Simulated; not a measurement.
A 4-atom cell of BrCl (Cmcm) from a materials database, relaxed with r2SCAN+rVV10, was run under altered settings. All numbers are computed, without spin polarisation but where a row says otherwise.

```yaml
crystal:
  lattice:
    - [3.19626, -2.28089, 0.00000]
    - [3.19626, 2.28089, 0.00000]
    - [0.00000, 0.00000, 7.70922]
  atoms:
    - { symbol: Br, position: [0.99999, 0.00001, 0.37500] }
    - { symbol: Br, position: [0.00001, 0.99999, 0.87500] }
    - { symbol: Cl, position: [0.31301, 0.68699, 0.62500] }
    - { symbol: Cl, position: [0.68699, 0.31301, 0.12500] }
```

The base run's other keys:
```yaml
kpoints:
  mp_grid: { grid: [4, 4, 2] }
hamiltonian:
  xc: hse06
scf:
  occupations: { method: fixed }
  n_extra_bands: 5
```

It takes 14 iterations with 2217 plane waves at 420 eV and 14 k points, and leaves a mean stress of +0.53 GPa. The gap over this mesh is 3.049 eV. It ran on 4 threads of Arm Neoverse N1, with other jobs on the host.

Outcomes, with energy and stress as changes against the base:
```
                                  setting    outcome  ΔF (meV/atom)  Δ mean stress (GPa)  gap on the mesh (eV)  iterations  wall time
                       hamiltonian.xc: hf  converged              –                 +2.1                10.062          26       38 s
PBE hybrid, exx coeff 0.15, omega 0.5 1/Å  converged              –                 +0.8                 2.172          13       22 s
   PBE hybrid, exx coeff 0.35, unscreened  converged              –                 -0.7                 4.631          17       29 s
              scf.occupations: cold 0.001  converged            0.0                  0.0                 3.049          13       22 s
```
A dash marks a value that wasn't obtained or can't be compared. Stress is positive in compression. The base took 23 s. The base's mesh is coarse for a hybrid, so its own values aren't converged.

- hamiltonian.xc: hf. The mean stress moves by +2.1 GPa and the gap on the mesh by +7.013 eV (to 10.062). It's another functional on the same cell, so totals aren't comparable.
- PBE hybrid, exx coeff 0.15, omega 0.5 1/Å. That is 15 % exact exchange, screened with ω = 0.5 1/Å, against HSE06's 25 % screened at 0.208 1/Å. The mean stress moves by +0.8 GPa and the gap on the mesh by -0.877 eV (to 2.172). Totals of different functionals aren't comparable.
- PBE hybrid, exx coeff 0.35, unscreened. That is 35 % exact exchange, at all ranges, against HSE06's 25 % screened at 0.208 1/Å. The mean stress moves by -0.7 GPa and the gap on the mesh by +1.582 eV (to 4.631). Totals of different functionals aren't comparable.

Within 1 meV an atom, 0.1 GPa and 0.005 eV of the base stay: scf.occupations: cold 0.001.

The runs are scalar-relativistic, without spin-orbit coupling.

The program warns that its thresholds are loose for a hybrid's stress.

The meshes of the hybrids are coarse, so their gaps aren't converged to the digits shown.
